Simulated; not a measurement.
Input and command of a calculation (plane waves; scalar-relativistic PAW potentials unless the input names others):

```yaml
crystal:
  lattice:
    - [2.8375026868, -2.8375026868, 0.0]
    - [2.8375026868, 0.0, -2.8375026868]
    - [7.5664846647, 4.7292657282, 4.7292657282]
  atoms:
    - { symbol: Ge, position: [0.4861402767, 0.4861402767, 0.5416333333] }
    - { symbol: Ge, position: [0.93057361, -0.06942639, 0.2083] }
    - { symbol: Ge, position: [0.0417069433, 0.0417069433, 0.8749666667] }
    - { symbol: Ge, position: [0.4028152767, 0.4028152767, 0.7916333333] }
    - { symbol: Ge, position: [0.84724861, 0.84724861, 0.4583] }
    - { symbol: Ge, position: [0.2916819433, 0.2916819433, 0.1249666667] }
basis:
  ecutwfc: 500
kpoints:
  mp_grid: { grid: [10, 10, 4] }
hamiltonian:
  xc: r2scan
  pseudopotentials: { kind: nc }
scf:
  occupations: { method: gaussian, width: 0.03 }
  max_iter: 80
output:
  forces: true
  eigenvalues: true
  stress: true
magnetization:
  spin_polarized: true
  spin_orbit: true
```

```bash
dft run input.yaml --threads 2 --pin off --max-ram 5120MiB --backend cpu --events-out ev --progress --plain --runs-dir out
```

Problem. What is wrong with this input?

Solution. The program refuses it, because of spin-orbit coupling on scalar files and without noncollinear: true (magnetization: not typed → {"spin_polarized": true, "spin_orbit": true}; hamiltonian.pseudopotentials: not typed → {"kind": "nc"}). Without those keys it is accepted.

Abridged log:
```
Error: 2 input errors — fix all and re-run
  1. inconsistent input (magnetization.spin_orbit, magnetization.noncollinear): true requires noncollinear: true — spin–orbit coupling acts on 2-spinor wavefunctions; set both flags
  2. inconsistent input (magnetization.spin_orbit, hamiltonian.pseudopotentials.kind): true requires a fully-relativistic hamiltonian.pseudopotentials.kind (nc_fr or paw_fr), or kind: all_electron without datasets and paw, which then solves Dirac's equation on LAPW. paw_fr resolves this project's PAW files (source: dft) by j as it reads them
```